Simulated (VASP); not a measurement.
Set up this calculation in VASP 6.6.1, as the native input.

```yaml
Task: single point
Functional: PBE
Potentials_or_basis: VASP PAW PBE potentials, release 64 (Pa)
Cutoff: 520 eV
k_mesh: 8 × 8 × 8
Occupations: fermi-dirac, width 0.02 eV
Spin: no spin polarisation
Dipole_correction: no
Further_INCAR_settings: ALGO = Normal; EDIFF = 1e-06; NBANDS = 12
```

The structure of Pa lies in POSCAR:

```
Pa
1.0
   -1.9625000000      1.9625000000      1.6190000000
    1.9625000000     -1.9625000000      1.6190000000
    1.9625000000      1.9625000000     -1.6190000000
Pa
1
Direct
    0.0000000000      0.0000000000      0.0000000000
```

One way to write it, as run:

INCAR

```
PREC = Accurate
ENCUT = 520
EDIFF = 1E-6
ISMEAR = -1
SIGMA = 0.02
LREAL = F
LASPH = T
NELM = 100
ALGO = Normal
ISIF = 2
LWAVE = F
LCHARG = T
GGA = PE
LELF = T
LVHAR = T
NBANDS = 12
```

KPOINTS

```
Automatic mesh
0
Gamma
  8 8 8
```

Potentials or basis: VASP PAW PBE potentials, release 64 (Pa).

Command:

```bash
$ cat potpaw_PBE.64/Pa/POTCAR > POTCAR
$ mpirun -np 1 vasp_std > vasp.out
```

It gave:

* Pressure: -1.1 GPa
* Band gap on the k mesh: none (metal or under the smearing width)

Caveat: spin-orbit coupling is left out, which moves the levels of the heavy elements.

Wall time 11 s on 1 thread of AMD EPYC 9R45 (Zen 5), on a shared host, peak memory 0.13 GiB.
